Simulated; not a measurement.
Crystal: BW2.

```xyz
6
Lattice="-2.7840 2.7840 2.3720 2.7840 -2.7840 2.3720 2.7840 2.7840 -2.3720" Properties=species:S:1:pos:R:3 pbc="T T T"
W     0.9421    1.8419    2.3720
W     1.8419   -0.9421    2.3720
W     1.8419    0.9421    0.0000
W     0.9421    3.7261    0.0000
B     0.0000    0.0000    3.5580
B     0.0000    0.0000    1.1860
```

- Program: an electronic-structure code
- Task: relaxation of cell and atoms
- Functional: PBEsol
- Dispersion: D3(BJ)-ATM
- Potentials or basis: built-in PAW
- Cutoff: 420 eV (not typed: the program's choice for these potentials)
- k mesh: 7 × 7 × 7
- Occupations: fermi-dirac, width 0.05 eV
- Spin: no spin polarisation

At the start: volume 12.26 Å³/atom.

Question: How do energy, volume and symmetry change on relaxing?

Answer: It ends after 4 steps and the volume is 11.93 Å³/atom (-2.7 %); space group I4/mcm (No. 140, to 0.05 Å).

Step by step:
```csv
step,energy change (eV),largest force (eV/Å),volume (Å³)
1,0.0000,0.1077,73.54
2,-0.0620,0.0065,71.69
3,-0.0623,0.0040,71.57
4,-0.0610,0.0039,71.57
```

Final structure:
```
W B
1.0
    -2.75360    2.75360    2.35962
     2.75360   -2.75360    2.35962
     2.75360    2.75360   -2.35962
W B
4 2
Direct
  0.83040 0.66960 0.50000
  0.33040 0.83040 0.16080
  0.16960 0.33040 0.50000
  0.66960 0.16960 0.83920
  0.75000 0.75000 0.00000
  0.25000 0.25000 0.00000
```

Caveat: the plane-wave basis is chosen anew once the cell has moved, so the energies of steps on either side of that aren't comparable; pairwise dispersion overbinds metals, which lowers pressure and volume; the PAW data sets come from PBE, with cores solved anew for the run's functional, which leaves a small shift of forces and pressure.

Run time: the run behind this (6 atoms in its input) needed 22 s of wall time on 2 threads of Arm Neoverse V1, with a peak memory of 0.41 GiB. Launch command: `dft run input.yaml --threads 2 --pin off --max-ram 5632MiB --backend cpu --events-out ev --progress --plain --runs-dir out`. The host was shared, so the time is rough. The program was a development build.
